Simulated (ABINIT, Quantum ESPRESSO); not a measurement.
The equilibrium volume of NbTe2

Symmetry: P-3m1, No. 164, trigonal system. The conventional cell has a = 3.720 Å, b = 3.720 Å, c = 7.148 Å, α = 90.00°, β = 90.00°, γ = 120.00°. Around Te (site symmetry 3m) lie 3 Nb at 2.81 Å. Nb (site symmetry -3m) has 6 Te at 2.81 Å as nearest neighbours.

Measurements of this composition are mostly on another form, of space group No. 12.

```tsv
rung	level	program and potentials	cutoff (eV)	k mesh	smearing	core time	chip	equilibrium volume (Å³/atom)	notes
LDA	LDA	ABINIT, JTH PAW LDA v2.0	435	8 × 8 × 4	fermi-dirac 0.05	-	Arm Neoverse V2	24.98	-
GGA + dispersion	PBEsol+D4	Quantum ESPRESSO, GBRV 1.5 PBEsol	612	8 × 8 × 4	fermi-dirac 0.05	6.9 min	Arm Neoverse V2	24.59	-
GGA	PBEsol	Quantum ESPRESSO, GBRV 1.5 PBEsol	612	8 × 8 × 4	fermi-dirac 0.05	7.5 min	Arm Neoverse V2	25.59	-
GGA + dispersion	PBEsol+D3(zero damping)	Quantum ESPRESSO, GBRV 1.5 PBEsol	612	8 × 8 × 4	fermi-dirac 0.05	7.6 min	Arm Neoverse V2	(a)	-
```

Times are single runs on shared hosts, so they are rough; meshes, cutoffs and the tasks' sizes weigh on the time. Task: relaxation of cell and atoms. All rows: no spin polarisation. Smearing widths are in eV. For a metal such meshes aren't converged. Meshes are those of the run's cell of 3 atoms unless a note names another. Relaxations start from the cell shown or near it and stop with a little pressure left. Runs on faulty files, with rough fits or with known faults for this quantity aren't shown. PBE isn't shown for this crystal. No row holds spin-orbit coupling.

Task: Estimate the value left out from the other rows.

Result: (a) 24.62 Å³/atom.
